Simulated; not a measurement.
Ca3PbO:

```
Pb Ca O
1.0
     4.84700    0.00000    0.00000
     0.00000    4.84700    0.00000
     0.00000    0.00000    4.84700
Pb Ca O
1 3 1
Direct
  0.00000 0.00000 0.00000
  0.50000 0.50000 0.00000
  0.50000 0.00000 0.50000
  0.00000 0.50000 0.50000
  0.50000 0.50000 0.50000
```

Base run:

- Program: an electronic-structure code
- Functional: PBEsol
- Potentials or basis: built-in PAW
- Cutoff: 420 eV
- Density cutoff: 1680 eV
- k mesh: 6 × 6 × 6
- Occupations: fermi-dirac, width 0.05 eV
- Spin: no spin polarisation

Its results: band gap on the k mesh none (metal or under the smearing width); pressure -1.6 GPa.

Problem. The run is repeated on the same cell with these changes: spin from no spin polarisation to spin-orbit coupling, no magnetisation; potential files from those of the base run to others of the same set. What comes out?

Solution. Band gap on the k mesh 0.20 eV, indirect (least direct gap 0.25 eV); pressure -1.8 GPa.

Caveats: the PAW data sets come from PBE, with cores solved anew for the run's functional, which leaves a small shift of forces and pressure; the k mesh misses the band edges, so the gap on the mesh is wider than the one along the path (some runs).

Not every run made on this cell is shown here.

Wall time of the runs with 5 atoms in the input: PBEsol band structure, 12 s; PBEsol band structure with spin-orbit coupling, 80 s. They ran on 2 threads of Arm Neoverse V1. Each time covers all that its run computed. The hosts were shared with other jobs. The program was a development build.
